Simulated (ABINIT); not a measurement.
Nb2CN, 4 atoms in the cell. Symmetry: R-3m, No. 166, trigonal system. Conventional cell: a = 3.177 Å, b = 3.177 Å, c = 15.570 Å, α = 90.00°, β = 90.00°, γ = 120.00°. Nb (site symmetry 3m) is surrounded by 3 C at 2.19 Å and 3 N at 2.31 Å. Around N (site symmetry -3m) lie 6 Nb at 2.31 Å. C (site symmetry -3m) is surrounded by 6 Nb at 2.19 Å. The cell comes from a database or a generator and needn't be the stable form of this composition.

| Property | Result |
| --- | --- |
| Program | ABINIT 10.8.3 (patched build) |
| Task | relaxation of cell and atoms |
| Functional | LDA |
| Potentials or basis | JTH PAW LDA v2.0 |
| Cutoff | 707 eV |
| k mesh | 8 × 8 × 8 |
| Occupations | fermi-dirac, width 0.05 eV |
| Spin | no spin polarisation |
| Cell freedom (optcell) | 2 |
| Cutoff smearing ecutsm (Ha) | 0.5 |
| Optimiser (ionmov) | 2 |
| Force stop (Ha/bohr) | 0.0002 |
| Fine-grid cutoff | 1306.15 eV |

Potentials or basis: JTH PAW LDA v2.0.

Run with:

```console
$ mpirun --bind-to none -np 4 abinit run.abi > log 2>&1
```

Hardware: 4 MPI ranks on Arm Neoverse V1, on a shared host.

Question: Estimate the wall time of this run.

Answer: Wall time 8.2 min on 4 MPI ranks on Arm Neoverse V1, with other jobs on the host, peak memory 0.8 GiB a rank. Counts: scf iterations 75, mpi ranks 4, k points 65, bands 22, plane waves 2463, ion steps 7.
